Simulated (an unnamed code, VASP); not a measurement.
## MoSe2: VASP beside the unnamed code

INCAR

```
PREC = Accurate
ENCUT = 520
EDIFF = 1E-6
ISMEAR = 0
SIGMA = 0.02
LREAL = F
LASPH = T
NELM = 100
ALGO = Normal
ISIF = 2
LWAVE = F
LCHARG = F
LDIPOL = T
IDIPOL = 3
DIPOL = 0.5 0.5 0.500
GGA = PE
IVDW = 12
NBANDS = 20
```

The input KPOINTS:

```
regular mesh
0
Gamma
  9 9 1
```

File POSCAR:

```
MoSe2
1.0
    3.2823180806      0.0000000000      0.0000000000
   -1.6411590403      2.8425708411      0.0000000000
    0.0000000000      0.0000000000     32.6970437812
Se Mo
2 1
Direct
    0.3333333333      0.6666666667      0.4487716738
    0.3333333333      0.6666666667      0.5512283262
    0.6666666667      0.3333333333      0.5000000000
```

Input for the unnamed code:

```yaml
crystal:
  lattice:
    - [3.2823180806, 0.0, 0.0]
    - [-1.6411590403, 2.8425708411, 0.0]
    - [0.0, 0.0, 32.6970437812]
  atoms:
    - { symbol: Se, position: [0.3333333333, 0.6666666667, 0.4487716738] }
    - { symbol: Mo, position: [0.6666666667, 0.3333333333, 0.5] }
    - { symbol: Se, position: [0.3333333333, 0.6666666667, 0.5512283262] }
  periodic: [true, true, false]
basis:
  ecutwfc: 420
kpoints:
  mp_grid: { grid: [9, 9, 1] }
  band_path:
    path:
      - [0.0, 0.0, 0.0]
      - [0.05, 0.0, 0.0]
      - [0.1, 0.0, 0.0]
      - [0.15, 0.0, 0.0]
      - [0.2, 0.0, 0.0]
      - [0.25, 0.0, 0.0]
      - [0.3, 0.0, 0.0]
      - [0.35, 0.0, 0.0]
      - [0.4, 0.0, 0.0]
      - [0.45, 0.0, 0.0]
      - [0.5, 0.0, 0.0]
      - [0.4833333333, 0.0333333333, 0.0]
      - [0.4666666667, 0.0666666667, 0.0]
      - [0.45, 0.1, 0.0]
      - [0.4333333333, 0.1333333333, 0.0]
      - [0.4166666667, 0.1666666667, 0.0]
      - [0.4, 0.2, 0.0]
      - [0.3833333333, 0.2333333333, 0.0]
      - [0.3666666667, 0.2666666667, 0.0]
      - [0.35, 0.3, 0.0]
      - [0.3333333333, 0.3333333333, 0.0]
      - [0.3, 0.3, 0.0]
      - [0.2666666667, 0.2666666667, 0.0]
      - [0.2333333333, 0.2333333333, 0.0]
      - [0.2, 0.2, 0.0]
      - [0.1666666667, 0.1666666667, 0.0]
      - [0.1333333333, 0.1333333333, 0.0]
      - [0.1, 0.1, 0.0]
      - [0.0666666667, 0.0666666667, 0.0]
      - [0.0333333333, 0.0333333333, 0.0]
    npoints: 1
hamiltonian:
  xc: pbe
  dispersion: d3bj
scf:
  occupations: { method: gaussian, width: 0.02 }
  n_extra_bands: 6
output:
  forces: true
  stress: true
  eigenvalues: true
  write_density: true
  write_potential: true
  elf: true
  volumetric_format: npy
```

Alike in both runs: task single point; functional PBE; dispersion D3(BJ); k mesh 9 × 9 × 1; occupations gaussian, width 0.02 eV; no spin polarisation.

```csv
,VASP,unnamed code
version,VASP 6.6.1,unnamed code
potentials or method,"VASP PAW PBE potentials, release 64 (Se, Mo_sv)","scalar-relativistic, plane waves, PAW"
plane-wave cutoff (eV),520,420
valence electrons in the cell,26,46
```

The unnamed code gave:

```
gap on the k mesh at the Fermi level (eV) : 1.55
least direct gap on the mesh (eV)         : 1.55
rms of the force components (eV/Å)        : 0.000
```

Problem. Which values does VASP return?

Solution. gap on the k mesh at the Fermi level (eV): 1.56; least direct gap on the mesh (eV): 1.56; rms of the force components (eV/Å): 0.017.

With one functional, cell and mesh, what is left measures potentials, basis and numerics. The two sets of potentials don't hold the same shells in valence. The unnamed code warned: «xc_potential_rough_in_thin_density».

Time and hardware:

- unnamed code: 24 s of wall time on 1 thread of an Arm Neoverse V2, started by `dft run input.yaml --threads 1 --pin off --max-ram 2560MiB --backend cpu --events-out ev --progress --plain --runs-dir out`.

Each run was timed once on a host shared with other jobs, which can slow it. A time includes anything else that the run computed. The unnamed code was a development build. These times show the scale of the cost.
